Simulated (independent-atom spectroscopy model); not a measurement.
Ion backscattering of Zr₃N₄

Material: Zr₃N₄, density 7.152 g/cm³ (from a cell in the Crystallography Open Database). Calculated for a thin film: kinematic factor at the mean atomic weight, Rutherford cross section in the laboratory frame with L'Ecuyer screening, area = atoms × cross section. Energy loss, isotope splitting and nuclear resonances are left out, resolution is ideal, and atoms about as light as the ion give no peak.

Input settings:

```yaml
task: "rbs"
elements: ["Zr", "N"]
counts: [3, 4]
density: 7.152   # g/cm^3
ion: "He"
ion_energy: 1.5   # MeV
scattering_angle: 120   # deg
```

Conditions: 1.5 MeV ⁴He ions, scattering angle 120°.

```
energy (keV)  assignment  relative intensity  kinematic factor  cross section (b/sr)
         619           N                 3.7            0.4127                 0.182
        1315          Zr               100.0            0.8766                  6.48
```

Problem. How do the shares of the listed intensity compare with the atomic fractions?

Solution. Zr: 96.4 % of the intensity, 42.9 % of the atoms; N: 3.6 % of the intensity, 57.1 % of the atoms. The Rutherford cross section grows roughly as Z².
